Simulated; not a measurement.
**BaO2: equation of state with LDA**

The system is BaO2.

```xyz
3
Lattice="1.9377 -3.9605 0.0000 1.9377 3.9605 0.0000 0.0000 0.0000 3.6637" Properties=species:S:1:pos:R:3 pbc="T T T"
Ba    0.0000    0.0000    0.0000
O     1.9377   -0.7616    1.8319
O     1.9377    0.7616    1.8319
```

The cell comes from a database or a generator and needn't be the stable form of this composition.

```
Program             : unnamed code
Task                : equation of state
Functional          : LDA
Potentials or basis : built-in PAW
Cutoff              : 420 eV
Density cutoff      : 1680 eV
k mesh              : 8 × 8 × 7
Occupations         : fermi-dirac, width 0.05 eV
Spin                : no spin polarisation
```

```yaml
Equilibrium_volume: "16.73 Å³/atom (rough: see the caveat)"
Bulk_modulus_at_fixed_shape_and_positions: 90 GPa (rough)
```

Energy against volume, from the lowest point:
```csv
volume (Å³/atom),energy (meV/atom)
17.620,0.00
17.994,11.45
18.369,26.03
18.744,43.40
19.119,63.14
19.494,85.02
19.869,108.84
```

All runs of the series together: 27 s on 2 threads of Intel(R) Xeon(R) Processor @ 2.70GHz (shared host).

Caveat: the minimum lies near or beyond the end of the volumes run; the cell was scaled at fixed shape and fractional positions, which overstates the stiffness of a crystal with free parameters, most of all of layers and chains. Spin-orbit coupling is left out, which matters for the levels of Ba.
